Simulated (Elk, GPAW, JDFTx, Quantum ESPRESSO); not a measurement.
**Si: 4 runs at one level of theory**

```
Si
1.0
     0.00000    2.72185    2.72185
     2.72185    0.00000    2.72185
     2.72185    2.72185    0.00000
Si
2
Direct
  0.50000 0.50000 0.50000
  0.75000 0.75000 0.75000
```

Alike in all runs: task single point; functional PBE; k mesh 8 × 8 × 8; occupations fermi-dirac, width 0.05 eV; no spin polarisation; no spin-orbit coupling. Pressure is positive in compression and, in plane waves, holds the error of the finite cutoff.

```tsv
program and potentials	plane-wave cutoff (eV)	notes	band gap (eV)	pressure (GPa)
Elk, all-electron APW+lo	-	-	0.63	-
Quantum ESPRESSO, SSSP 1.3 efficiency PBE	748	-	0.63	1.30
GPAW, GPAW PAW data sets (gpaw-data 1.2.1)	600	-	0.62	1.61
JDFTx, PseudoDojo-SR-PBE-0.5-standard	490	-	0.62	1.25
```

The band gap spans 0.62 (GPAW, GPAW PAW data sets (gpaw-data 1.2.1)) to 0.63 eV (Elk, all-electron APW+lo), with all-electron results at 0.63. The pressure spans 1.25 (JDFTx, PseudoDojo-SR-PBE-0.5-standard) to 1.61 GPa (GPAW, GPAW PAW data sets (gpaw-data 1.2.1)). The gap is indirect and read on the mesh alone.

Differences between rows come from potentials, basis sets and numerical settings, since the functional is the same but for its coding. Runs on potential files found faulty are left out.

The four runs give practically the same gap, so the pseudopotential and PAW descriptions reproduce the all-electron band edges well. This is expected for silicon, whose compact neon-like core lies far below the 3s and 3p valence states and takes almost no part in bonding. The gap separates bonding p states at the zone centre from antibonding states in valleys along Γ–X.

All the values fall well below the measured gap. Since the all-electron run shares the shortfall, its source is the functional rather than the potentials: a semilocal Kohn–Sham gap lacks the derivative discontinuity that belongs to the quasiparticle gap.

The positive pressures suggest that the cell is slightly smaller than the PBE equilibrium one, in line with the functional's known tendency to underbind silicon and overestimate its lattice constant. Pressure varies relatively more than the gap between the plane-wave runs, and with no all-electron pressure to compare against, the table can't show which of them is closest to the PBE limit.

Wall-clock times with 2 atoms in the input: PBE single point in Quantum ESPRESSO, 10 s on one thread. Each time covers all that its run computed. The hosts were shared, so the times are rough. The version of Quantum ESPRESSO was 7.5.
